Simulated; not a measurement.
A trial cell of Mo2N, before relaxation:

```
Mo N
1.0
     5.21677    0.00000    0.00000
     0.00000    5.21677    0.00000
     0.00000    0.00000    3.76343
Mo N
4 2
Direct
  0.50000 0.50000 0.00000
  0.00000 0.00000 0.00000
  0.50000 0.00000 0.32518
  0.00000 0.50000 0.67482
  0.50000 0.00000 0.74864
  0.00000 0.50000 0.25136
```

Computed with DFT PBE, scalar-relativistic, plane waves, PAW. Cutoff 420 eV, Gaussian smearing, Γ-centred meshes. Cell and atoms relax first on a coarse mesh and then on a finer one. In between, the cell is made exact in the group found at 0.06 Å. In metals the finer mesh still leaves noise of several meV/atom or more. The steps can't lower the symmetry of their start, moments included. Collinear spin, starting moments 1 -1 1 -1 0 0 μB in the order of the atoms; they died out on the coarse mesh, so the last step has no spin.

A guess keeps its type if space group and coordination stay and the shape of the cell changes little (axis ratios within about 15 %, angles within 6°); the volume may change.

Question: Will the relaxed cell still be of the starting type?

Answer: It doesn't keep its type. The symmetry goes from P4/nmm (No. 129) to P4/mmm (No. 123), and the primitive cell from 6 to 3 atoms. The volume per atom shrinks by 27.9 %, from 17.1 to 12.3 Å³. The shortest distance goes from 1.59 Å (Mo–N) to 2.09 Å (Mo–N). Counting neighbours within 15 % of an atom's shortest distance, the start has Mo 1/8, N 1 and the end Mo 2/4, N 6. In detail, at the end Mo on its first site has 4 N at 2.10 Å and 12 Mo at 2.96–2.97 Å; around Mo on its second site lie 2 N at 2.09 Å and 12 Mo at 2.96–2.97 Å; N is surrounded by 6 Mo at 2.09–2.10 Å.

```yaml
crystal:
  lattice:
    - [2.97354, 0.00000, 0.00000]
    - [0.00000, 2.97354, 0.00000]
    - [0.00000, 0.00000, 4.17428]
  atoms:
    - { symbol: Mo, position: [0.00000, 0.00000, 0.00000] }
    - { symbol: Mo, position: [0.50000, 0.50000, 0.50000] }
    - { symbol: N, position: [0.50000, 0.50000, 0.00000] }
```

Formation energies are uncorrected and refer to the elements' standard structures at the same level (N₂ as a molecule).

Question: At what energy does it end?

Answer: −0.21 eV/atom.

The last run used a 16×16×12 mesh (in the run's order of axes) for its 3-atom cell and Gaussian smearing of 0.10 eV. Symmetry constrained the relaxation, so the result can be a saddle point. Another cell of Mo2N relaxed alike, in I4_1/amd (a cell as deposited in COD), lies 53 meV/atom lower, so this cell isn't the stable form at this level.

In counts of neighbours, a slash parts the counts of unlike sites.

Wall time of the runs, where recorded: PBE single point (6 atoms), 62 s; PBE cell relaxation (3 runs, 3 to 6 atoms), 45 s to 5 min each. They ran on one thread of Intel Xeon Platinum 8488C (Sapphire Rapids). Launch command: `dft run input.yaml --threads 1 --pin off --max-ram 2560MiB --backend cpu --events-out ev --progress --plain --runs-dir out`. The times give a sense of scale, and aren't a controlled comparison. The hosts were shared, and the program was a development build.
